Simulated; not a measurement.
ThPb3:

```
CELL_PARAMETERS angstrom
4.85500 0.00000 0.00000
0.00000 4.85500 0.00000
0.00000 0.00000 4.85500
ATOMIC_POSITIONS crystal
Th 0.00000 0.00000 0.00000
Pb 0.50000 0.50000 0.00000
Pb 0.50000 0.00000 0.50000
Pb 0.00000 0.50000 0.50000
```

Base run:

| Item | Value |
| --- | --- |
| Program | unnamed code |
| Functional | r2SCAN |
| Potentials or basis | all-electron LAPW, scalar-relativistic |
| Cutoff | 149 eV |
| Density cutoff | 597 eV |
| Basis error allowed | 0.002 eV/atom |
| k mesh | 6 × 6 × 6 |
| Occupations | fermi-dirac, width 0.05 eV |
| Spin | no spin polarisation |

Its results: pressure 1.6 GPa.

Task: The run is repeated on the same cell with these changes: functional from r2SCAN to LDA. What comes out?

Result: Pressure -2.6 GPa.

Not every run made on this cell is shown here.

Time and hardware: of two timed runs behind this (inputs of 4 atoms), the shorter took 18 s of wall time and the longer 24 s, on 4 threads of Intel Xeon Platinum 8375C (Ice Lake). The hosts were shared with other jobs. The program was a development build.
